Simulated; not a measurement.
## Be2GeO4, one structure, two calculations

Cell: a Materials Project structure (computed, not necessarily an observed phase).

Space group R-3:H (No. 148); a = 12.7621, c = 8.4426 Å, γ = 120.00°.

```csv
site,Wyckoff,site symmetry,x,y,z
Be1,18f,1,0.1245,0.4730,0.5827
Be3,18f,1,0.0197,0.2141,0.5852
Ge,18f,1,0.0182,0.2127,0.2504
O19,18f,1,0.7865,0.2433,0.4080
O20,18f,1,0.0074,0.3356,0.5836
O23,18f,1,0.0949,0.2139,0.4252
O24,18f,1,0.0809,0.2059,0.7501
```

One atom of each set is listed; the run and its k-mesh use a cell of 42 atoms with edges of 7.89, 7.89, 7.89 Å.

First run. Level of theory: DFT, PBE, plane waves and PAW, scalar-relativistic, 420 eV cutoff, Γ-centred 3×3×3 k-points, Fermi–Dirac smearing 0.02 eV.

```csv
site,V_zz (10²¹ V/m²),η
Be1,-0.069,0.42
Be3,0.13,0.77
Ge,2.47,0.60
O19,9.36,0.93
O20,9.35,0.94
O23,9.26,0.89
O24,8.71,0.91
```

Second run. The same atoms and settings, except that the cutoff is 550 eV.

**Question.** What does the second run give?

**Answer.** 

| site | V_zz | η | change of V_zz |
| --- | --- | --- | --- |
| Be1 | -0.065 | 0.42 | 0.00 |
| Be3 | 0.13 | 0.72 | 0.00 |
| Ge | 2.47 | 0.59 | 0.00 |
| O19 | 9.39 | 0.93 | +0.03 |
| O20 | 9.37 | 0.94 | +0.02 |
| O23 | 9.29 | 0.89 | +0.03 |
| O24 | 8.74 | 0.91 | +0.03 |

The largest change of V_zz is on O23, from 9.26 to 9.29.

At this cell the PBE pressure is 6 GPa, so with PBE the cell would grow if it were relaxed. The entry's cell may itself be off. The largest force is 0.4 eV/Å, so the atoms aren't at the calculated equilibrium and relaxing them would move these values.

Cost: of two timed runs behind this (inputs of 42 atoms), the shorter took 48 s of wall time and the longer 70 s, on one thread of Arm Neoverse V2. Launch command: `dft run input.yaml --threads 1 --pin off --max-ram 2560MiB --backend cpu --events-out ev --progress --plain --runs-dir out`. The hosts were shared, so the times are rough. The program was a development build.
